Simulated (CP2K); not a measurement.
Runs of CP2K 2026.2 on Au. It takes space group Fm-3m (No. 225, cubic). Conventional cell: a = 4.070 Å, b = 4.070 Å, c = 4.070 Å, α = 90.00°, β = 90.00°, γ = 90.00°. Au (site symmetry m-3m) has 12 Au at 2.88 Å as nearest neighbours. 

```tsv
task	level	potentials or basis	cell	smearing	NGRIDS	EXTRAPOLATION	potentials	optimiser	most steps	gap on the mesh (eV)	pressure (GPa)	relaxed volume (Å³/atom)
relaxation of cell and atoms	PBEsol	POTENTIAL_UZH Au GTH-PBE-q11; TZVP-MOLOPT-PBE-GTH basis	relaxed	fermi-dirac 0.05 eV	5	USE_PREV_P	Au GTH-PBE-q11 of POTENTIAL_UZH	BFGS	40	none	0.0	17.64
single point	PBE	POTENTIAL_UZH Au GTH-PBE-q11; TZVP-MOLOPT-PBE-GTH basis	as given	gaussian 0.012 eV	4	-	Au GTH-PBE-q11 of POTENTIAL_UZH	-	-	none	16.3	-
single point	PBE	POTENTIAL_UZH Au GTH-PBE-q11; TZVP-MOLOPT-PBE-GTH basis	as given	gaussian 0.026 eV	5	-	Au GTH-PBE-q11 of POTENTIAL_UZH	-	-	none	16.3	-
band structure	PBEsol	POTENTIAL_UZH Au GTH-PBE-q11; TZVP-MOLOPT-PBE-GTH basis	as given	fermi-dirac 0.05 eV	5	-	Au GTH-PBE-q11 of POTENTIAL_UZH	-	-	none	8.8	-
single point	PBE	POTENTIAL_UZH Au GTH-PBE-q11; TZVP-MOLOPT-PBE-GTH basis	as given	gaussian 0.014 eV	4	-	Au GTH-PBE-q11 of POTENTIAL_UZH	-	-	none	16.3	-
relaxation of cell and atoms	LDA	GTH_POTENTIALS Au GTH-PADE-q11; TZVP-MOLOPT-PBE-GTH basis	relaxed	fermi-dirac 0.05 eV	4	USE_PREV_P	Au GTH-PADE-q11 of GTH_POTENTIALS	BFGS	40	none	0.0	(a)
single point	PBE	POTENTIAL_UZH Au GTH-PBE-q11; TZVP-MOLOPT-PBE-GTH basis	as given	gaussian 0.023 eV	4	-	Au GTH-PBE-q11 of POTENTIAL_UZH	-	-	none	16.3	-
```

Alike in all rows: no spin polarisation; k mesh 11 × 11 × 11.

Question: Fill in the values left out.

Answer: (a) 17.06.

Caveats: with these potentials and basis sets, volumes of gold and of layered tellurides can stand 1.5 % and more from those of plane-wave programs; the basis of atomic orbitals isn't converged, which shifts pressures, moduli and gaps; so large a pressure means that the cell lies far from this level's equilibrium, or that cutoff or potentials fall short (some runs); the potentials were made for another functional, which shifts forces and pressure (some runs); the run breaks the cell's symmetry a little (some runs); spin-orbit coupling is left out, which moves the levels of the heavy elements (some runs).

A k mesh can miss the band edges, and the runs leave out spin-orbit coupling on Au.

A gap of «none» marks a metal or a gap under the smearing width.

Wall times: PBEsol band structure, 1.8 min; PBE single point (4 runs), 1.8 to 2 min each; LDA cell relaxation, 5.9 min; PBEsol cell relaxation, 7.8 min. They ran on one thread of Arm Neoverse V2. Launch command of the longest: `OMP_NUM_THREADS=1 cp2k.psmp -i au_vcrelax.inp -o au_vcrelax.out`. The times give a sense of scale, and aren't a controlled comparison. The hosts were shared, so the times are rough.
